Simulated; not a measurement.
Runs of the program on CaNi3. The structure is trigonal, space group R-3m (No. 166). Conventional cell: a = 4.977 Å, b = 4.977 Å, c = 23.991 Å, α = 90.00°, β = 90.00°, γ = 120.00°. Around Ni (site symmetry -3m) lie 6 Ni at 2.50 Å. Around Ni (site symmetry 3m) lie 6 Ni at 2.41 to 2.43 Å. Ni (site symmetry m) has 7 Ni at 2.41 to 2.50 Å as nearest neighbours. Ca (site symmetry -3m) is surrounded by 18 Ni at 2.87 to 3.16 Å. Around Ca (site symmetry 3m) lie 12 Ni at 2.87 to 3.05 Å and 3 Ca at 3.14 Å. The cell is a database's computed one.

| task | level | potentials or basis | cell | cutoff (eV) | points for each segment of the path | gap on the mesh (eV) | pressure (GPa) | moment (μB) | relaxed volume (Å³/atom) | largest force (eV/Å) |
| --- | --- | --- | --- | --- | --- | --- | --- | --- | --- | --- |
| relaxation of cell and atoms | revPBE | built-in PAW | relaxed | 420 | - | none | 0.0 | 2.60 | 15.04 | - |
| band structure | PBE | NC with PseudoDojo standard (PBE files) | as given | 1400 | 10 | none | 2.7 | 2.54 | - | 0.03 |
| relaxation of cell and atoms | BLYP+D3(BJ) | built-in PAW | relaxed | 420 | - | - | 0.0 | (a) | (b) | - |
| relaxation of cell and atoms | PBE | built-in PAW | relaxed | 420 | - | - | 0.0 | 2.44 | 14.64 | - |
| band structure | BPBE | built-in PAW | as given | 420 | 10 | none | 2.5 | 2.32 | - | 0.03 |

Alike in all rows: spin collinear, ferromagnetic start; k mesh 6 × 6 × 6; smearing fermi-dirac 0.05 eV.

Task: Fill in the values left out.

Result: (a) 1.99; (b) 13.79.

Caveats: the plane-wave basis is chosen anew once the cell has moved, so the energies of steps on either side of that aren't comparable (some runs); the PAW data sets come from PBE, with cores solved anew for the run's functional, which leaves a small shift of forces and pressure (some runs).

A gap of «none» marks a metal or a gap under the smearing width.

Wall-clock times with 12 atoms in the input: BPBE band structure, 84 s; PBE cell relaxation, 2.6 min; BLYP+D3(BJ) cell relaxation, 3.2 min; revPBE cell relaxation, 3.8 min; PBE band structure, 7.5 min. They ran on 2 threads of Intel Xeon 6975P-C (Granite Rapids) or Intel Xeon Platinum 8559C (Emerald Rapids). Launch command: `dft run input.yaml --threads 2 --pin off --max-ram 5120MiB --backend cpu --events-out ev --progress --plain --runs-dir out`. The times give a sense of scale, and aren't a controlled comparison. The hosts were shared, so the times are rough. The program was a development build.
